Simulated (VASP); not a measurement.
# GaSb (P6_3mc) in VASP: a series of runs

Runs on GaSb. Level: PBEsol. Tasks: single point.

Everything below comes from runs of VASP 6.6.1. Logs are shortened: lines on timing, memory, paths and dates and some standing lists are left out, and cuts for length are marked.

### Step 1. Starting point

It takes space group P6_3mc (No. 186, hexagonal). Conventional cell: a = 4.307 Å, b = 4.307 Å, c = 7.106 Å, α = 90.00°, β = 90.00°, γ = 120.00°. Ga (site symmetry 3m) has 4 Sb at 2.64 to 2.66 Å as nearest neighbours. Around Sb (site symmetry 3m) lie 4 Ga at 2.64 to 2.66 Å.

Measurements of this composition are mostly on another form, of space group No. 216.

### Step 2. Single point, PBEsol

The input, INCAR:

```
  PREC = Accurate
  ENCUT = 700
  EDIFF = 1E-7
  ISMEAR = 0
  SIGMA = 0.1
  LREAL = F
  LASPH = T
  NELM = 60
  ALGO = Normal
  ISIF = 2
  LWAVE = F
  LCHARG = F
  GGA = PS
```

The input, KPOINTS:

```
regular mesh
0
Gamma
  12 12 6
```

The input, POSCAR:

```
GaSb
1.0
    4.3073000000      0.0000000000      0.0000000000
   -2.1536500000      3.7302300000      0.0000000000
    0.0000000000      0.0000000000      7.1061000000
Ga Sb
2 2
Direct
    0.6666700000      0.3333300000      0.5005400000
    0.3333300000      0.6666700000      0.0005400000
    0.6666700000      0.3333300000      0.8743600000
    0.3333300000      0.6666700000      0.3743600000
```

Potentials or basis: VASP PAW PBE potentials, release 64 (Ga_d, Sb).

Run with:

```console
> cat potpaw_PBE.64/Ga_d/POTCAR potpaw_PBE.64/Sb/POTCAR > POTCAR
> mpirun -np 1 vasp_std > vasp.out
```

OUTCAR:

```text
PREC = Accurate
   ENCUT = 700
   EDIFF = 1E-7
   ISMEAR = 0
   LREAL = F
   LASPH = T
   NELM = 60
   ISIF = 2
   GGA = PS

 ion  position               nearest neighbor table
   1  0.667  0.333  0.501-   4 2.64   4 2.64   4 2.64   3 2.66
   2  0.333  0.667  0.001-   3 2.64   3 2.64   3 2.64   4 2.66
   3  0.667  0.333  0.874-   2 2.64   2 2.64   2 2.64   1 2.66
   4  0.333  0.667  0.374-   1 2.64   1 2.64   1 2.64   2 2.66

  LATTYP: Found a hexagonal cell.
 ALAT       =     4.3073000000
 C/A-ratio  =     1.6497806050

  Lattice vectors:

 A1 = (   4.3073000000,   0.0000000000,   0.0000000000)
 A2 = (  -2.1536500000,   3.7302300000,   0.0000000000)
 A3 = (   0.0000000000,   0.0000000000,   7.1061000000)

Analysis of symmetry for initial positions (statically):
=====================================================================
 Subroutine PRICEL returns:
 Original cell was already a primitive cell.

 Routine SETGRP: Setting up the symmetry group for a
 hexagonal supercell.

 Subroutine GETGRP returns: Found  4 space group operations
 (whereof  2 operations were pure point group operations)
 out of a pool of 24 trial point group operations.

The static configuration has the point symmetry C_1h.
 The point group associated with its full space group is C_2v.

Analysis of symmetry for dynamics (positions and initial velocities):
=====================================================================
 Subroutine PRICEL returns:
 Original cell was already a primitive cell.

 Routine SETGRP: Setting up the symmetry group for a
 hexagonal supercell.

 Subroutine GETGRP returns: Found  4 space group operations
 (whereof  2 operations were pure point group operations)
 out of a pool of 24 trial point group operations.

The dynamic configuration has the point symmetry C_1h.
 The point group associated with its full space group is C_2v.

 Subroutine INISYM returns: Found  4 space group operations
 (whereof  2 operations are pure point group operations),
 and found     1 'primitive' translations

----------------------------------------------------------------------------------------

                                     Primitive cell

  volume of cell :     114.1753

  direct lattice vectors                    reciprocal lattice vectors
[... 84 lines left out ...]
   ICHARG =      2    charge: 1-file 2-atom 10-const
   ISPIN  =      1    spin polarized calculation?
   LNONCOLLINEAR =      F non collinear calculations
   LSORBIT =      F    spin-orbit coupling
   LASPH  =      T    aspherical Exc in radial PAW
   ENCUT  =  700.0 eV  51.45 Ry    7.17 a.u.   9.29  9.29 15.33*2*pi/ulx,y,z
   NELM   =     60;   NELMIN=  2; NELMDL= -5     # of ELM steps
   EDIFF  = 0.1E-06   stopping-criterion for ELM
   LREAL  =      F    real-space projection
   EDIFFG = 0.1E-05   stopping-criterion for IOM
   NSW    =      0    number of steps for IOM
   IBRION =     -1    ionic relax: 0-MD 1-quasi-New 2-CG
   NFREE  =      0    steps in history (QN), initial steepest desc. (CG)
   ISIF   =      2    stress and relaxation
   ISYM   =      2    0-nonsym 1-usesym 2-fastsym
   POTIM  = 0.5000    time-step for ionic-motion
   TEBEG  =    0.0;   TEEND  =   0.0 temperature during run
   PSTRESS=    0.0 pullay stress
   NELECT =      36.0000    total number of electrons
   NUPDOWN=      -1.0000    fix difference up-down
   EMIN   =  10.00;   EMAX   =-10.00  energy-range for DOS
   EFERMI =   0.00;   METHOD = LEGACY
   ISMEAR =     0;   SIGMA  =   0.10  broadening in eV -4-tet -1-fermi 0-gaus
   EFERMI_NEDOS =   21; number of points for ismear=-14 and -15
   IALGO  =     38    algorithm
   IMIX   =      4    mixing-type and parameters
     AMIX     =   0.40;   BMIX     =  1.00
     AMIX_MAG =   1.60;   BMIX_MAG =  1.00
  volume/ion in A,a.u.               =      28.54       192.62
  Fermi-wavevector in a.u.,A,eV,Ry     =   1.114256  2.105639 16.892537  1.241566
  Thomas-Fermi vector in A             =   2.250849
   LORBIT       =      0    0 simple, 1 ext, 2 COOP (PROOUT), +10 PAW based schemes
   GGA     = PS    functional components
   LHFCALC =     F    Hartree Fock is set to
   AEXX    =    0.0000 exact exchange contribution
   IVDW    =     0    specifies the selected vdW correction
   LEPSILON=     F    determine dielectric tensor
   LRPA    =     F    only Hartree local field effects (RPA)
 non-spin polarized calculation
 Gauss-broadening in eV      SIGMA  =   0.10
  energy-cutoff  :      700.00
  volume of cell :      114.18
 maximum number of plane-waves:      4878
 NGX is ok and might be reduce to    40
   NGX = 19   NGY = 19   NGZ = 31

 number of electron      35.9999997 magnetization

 Free energy of the ion-electron system (eV)
  ---------------------------------------------------
  ext. energy  EPLUGINS =         0.00000000
  ---------------------------------------------------
  free energy    TOTEN  =       -16.26363461 eV

  energy without entropy =      -16.26330368  energy(sigma->0) =      -16.26346914

 E-fermi :   4.8974     XC(G=0):  -9.2736

 val. band max:        4.8795107996   @ k =   0.0000   0.0000   0.0000
 cond. band min:       4.9522675907   @ k =   0.0000   0.0000   0.0000
 fundamental gap:      0.0727567911
 Fermi energy:         4.8974397859

 k-point     1 :       0.0000    0.0000    0.0000
  band No.  band energies     occupation
      1     -10.2800      2.00000
      2     -10.2518      2.00000
      3     -10.2503      2.00000
      4     -10.2503      2.00000
      5     -10.2425      2.00000
      6     -10.2425      2.00000
[... 589 lines left out ...]
     21       7.7966      0.00000
     22       8.5816      0.00000

 [... further k-points ...]
[... 5 lines left out ...]
  --------------------------------------------------------------------------------------
  -------------------------------------------------------------------------------------
  Total        0.0129782      0.0135996     -0.0059380      0.0005381      0.0000000      0.0000000
  in kB        0.1821185      0.1908374     -0.0833253      0.0075509      0.0000000      0.0000000
  external PRESSURE =       0.0965436 kB  Pullay stress =       0.0000000 kB

 VOLUME and BASIS-vectors are now :
 -----------------------------------------------------------------------------
  energy-cutoff  :      700.00
  volume of cell :      114.18
      direct lattice vectors                 reciprocal lattice vectors
     4.307300000  0.000000000  0.000000000     0.232164001  0.134039992  0.000000000
    -2.153650000  3.730230000  0.000000000     0.000000000  0.268079984  0.000000000
     0.000000000  0.000000000  7.106100000     0.000000000  0.000000000  0.140724167

 POSITION                                       TOTAL-FORCE (eV/Angst)
 -----------------------------------------------------------------------------------
      2.15367      1.24340      3.55689        -0.000309      0.000179     -0.005795
     -0.00002      2.48683      0.00384         0.000309     -0.000179     -0.005795
      2.15367      1.24340      6.21329        -0.000326      0.000188      0.005795
     -0.00002      2.48683      2.66024         0.000326     -0.000188      0.005795
 -----------------------------------------------------------------------------------
    total drift:                                0.000000      0.000000      0.001596

  FREE ENERGIE OF THE ION-ELECTRON SYSTEM (eV)
  ---------------------------------------------------
  free  energy   TOTEN  =       -16.2636346066 eV

  energy  without entropy=      -16.2633036790  energy(sigma->0) =      -16.26346914
```

OSZICAR:

```text
N       E                     dE             d eps       ncg     rms          rms(c)
DAV:   1     0.255832168485E+03    0.25583E+03   -0.19529E+04  7568   0.249E+03
DAV:   2     0.112212351859E+02   -0.24461E+03   -0.24032E+03  8222   0.516E+02
DAV:   3    -0.156286114775E+02   -0.26850E+02   -0.26422E+02  8840   0.132E+02
DAV:   4    -0.164463267939E+02   -0.81772E+00   -0.81541E+00  8856   0.244E+01
DAV:   5    -0.164681001172E+02   -0.21773E-01   -0.21758E-01  9768   0.375E+00    0.451E+00
DAV:   6    -0.163162979070E+02    0.15180E+00   -0.23052E-01 10606   0.737E+00    0.261E+00
DAV:   7    -0.162625239112E+02    0.53774E-01   -0.12092E-01  8546   0.287E+00    0.432E-01
DAV:   8    -0.162630505452E+02   -0.52663E-03   -0.18920E-02  8914   0.187E+00    0.105E-01
DAV:   9    -0.162635383111E+02   -0.48777E-03   -0.15121E-03  8554   0.404E-01    0.343E-02
DAV:  10    -0.162636009713E+02   -0.62660E-04   -0.17140E-04  9214   0.170E-01    0.147E-02
DAV:  11    -0.162636314583E+02   -0.30487E-04   -0.50547E-05  9882   0.434E-02    0.517E-03
DAV:  12    -0.162636344238E+02   -0.29655E-05   -0.42731E-06  9060   0.111E-02    0.262E-03
DAV:  13    -0.162636346236E+02   -0.19982E-06   -0.64458E-07  8908   0.865E-03    0.498E-04
DAV:  14    -0.162636346066E+02    0.16987E-07   -0.73724E-08  6010   0.247E-03
   1 F= -.16263635E+02 E0= -.16263469E+02  d E =-.330928E-03
```

stdout:

```text
POSCAR found type information on POSCAR GaSb
 POSCAR found :  2 types and       4 ions
 scaLAPACK will be used
 -----------------------------------------------------------------------------
|                                                                             |
|                                                                             |
|     You enforced a specific xc type in the INCAR file but a different       |
|     I HOPE YOU KNOW WHAT YOU ARE DOING!                                     |
|                                                                             |
 -----------------------------------------------------------------------------

 LDA part: xc-table for (Slater+PW92), standard interpolation
 POSCAR, INCAR and KPOINTS ok, starting setup
 FFT: planning ... GRIDC
 FFT: planning ... GRID_SOFT
 FFT: planning ... GRID
 WAVECAR not read
 entering main loop
```

Wall time 5.3 min (1 thread of Intel Xeon 6975P-C (Granite Rapids), shared host); peak memory 0.77 GiB.

Results:

- Free energy: -16.2636 eV
- Pressure: 0.0 GPa
- Largest force: 0.006 eV/Å
- Band gap on the k mesh: none (metal or under the smearing width)

Forces on the atoms (eV/Å):
```
Ga   0.000  0.000 -0.006
Ga   0.000  0.000 -0.006
Sb   0.000  0.000  0.006
Sb   0.000  0.000  0.006
```

Caveat: the PAW data sets were made with another functional, which shifts forces and pressure a little; this crystal is a semiconductor, whose small gap the functional closes, so the metal is an error of the method.

### Step 3. Single point, PBEsol

Changes to INCAR since step 2:

```diff
@@ -1,3 +1,3 @@
   PREC = Accurate
-  ENCUT = 700
+  ENCUT = 520
   EDIFF = 1E-7
```

The input, KPOINTS:

```
regular mesh
0
Gamma
  18 18 10
```

POSCAR is that of step 2.

Potentials or basis: VASP PAW PBE potentials, release 64 (Ga_d, Sb).

Run with:

```console
> cat potpaw_PBE.64/Ga_d/POTCAR potpaw_PBE.64/Sb/POTCAR > POTCAR
> mpirun -np 1 vasp_std > vasp.out
```

Wall time 7.6 min (1 thread of Intel Xeon 6975P-C (Granite Rapids), shared host); peak memory 1.2 GiB.

It converged, with:

```
Free energy            : -16.2643 eV
Pressure               : 0.0 GPa
Largest force          : 0.007 eV/Å
Band gap on the k mesh : none (metal or under the smearing width)
```

Forces on the atoms (eV/Å):
```
Ga   0.000  0.000 -0.007
Ga   0.000  0.000 -0.007
Sb   0.000  0.000  0.007
Sb   0.000  0.000  0.007
```

Levels at points of the mesh, in eV from the Fermi level:
```tsv
k point	band 14	band 15	band 16	band 17	band 18	band 19	band 20	band 21	band 22
(0.00, 0.00, 0.00)	-1.34	-1.34	-0.28	-0.05	-0.05	-0.04	0.03	2.44	2.44
(0.50, 0.00, 0.00)	-5.85	-4.02	-2.73	-2.46	-1.32	0.66	1.54	3.22	3.57
(0.50, 0.50, 0.00)	-5.85	-4.02	-2.73	-2.46	-1.32	0.66	1.54	3.22	3.57
(0.00, 0.00, 0.50)	-4.26	-0.81	-0.81	-0.81	-0.81	0.70	0.70	3.29	3.30
(0.50, 0.00, 0.50)	-6.70	-2.27	-2.27	-2.15	-2.15	0.61	0.61	2.13	2.13
(0.50, 0.50, 0.50)	-6.70	-2.27	-2.27	-2.15	-2.15	0.61	0.61	2.13	2.13
```

Caveat: the PAW data sets were made with another functional, which shifts forces and pressure a little; this crystal is a semiconductor, whose small gap the functional closes, so the metal is an error of the method.
